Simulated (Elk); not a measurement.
An Elk run on Sb with settings drawn from a wide range, so not all are converged; totals and levels move with the basis, and no second program has checked them. All numbers below come from DFT, AM05, all-electron APW+lo, Dirac cores, scalar-relativistic bands in Elk 11.2.3 with local patches. Elk's input is in atomic units.

Command: `OMP_NUM_THREADS=1 elk` The run took 35 s on 1 thread of Arm Neoverse N1, with other jobs on the host, peak memory 0.1 GiB.

```
tasks
  0
  110
  115

xctype
  30

rgkmax
  6

gmaxvr
  14

lmaxapw
  10

lmaxo
  8

lmaxi
  4

nrmtscf
  2

nempty
  6

epspot
  1e-07

epsengy
  1e-05

maxscl
  100

swidth
  0.0005

stype
  3

lradstp
  4

mixtype
  3

hmaxvr
  6

tforce
  .true.

sppath
  './'

avec
  5.86088286976 0.00000000000 0.00000000000
  0.00000000000 8.16047830235 0.00000000000
  -0.07304512899 0.00000000000 8.26997372969

atoms
  1
  'Sb.in'
  2
  0.988611000000 0.750000000000 0.758834000000   0.000 0.000 0.000
  0.011389000000 0.250000000000 0.241166000000   0.000 0.000 0.000

ngridk
  6 4 4
```

Muffin-tin radii in the species files: Sb 2.34 bohr.

The cell is the one relaxed in the Materials Project (mp-1179605), not relaxed further here; entries there can be hypothetical. The listed cell was then made from it by scaling, straining or moving an atom.

Spin–orbit coupling is left out, though it moves levels of the heavy atoms by tenths of an eV or more.

What does the run give?

It converged; total energy -12956.6857 Ha, charge error 0.0062 e; sphere charges Sb1 48.21, Sb2 48.21 e; gap none; Sb1 core levels 1s 30247.8, 2s 4598.3, 2p1/2 4302.8, 2p3/2 4051.4, 3s 897.2, 3p1/2 776.4, 3p3/2 730.0, 3d3/2 516.3, 3d5/2 506.7, 4s 143.6, 4p1/2 102.8, 4p3/2 94.1 eV below the Fermi level; 15 SCF iterations.
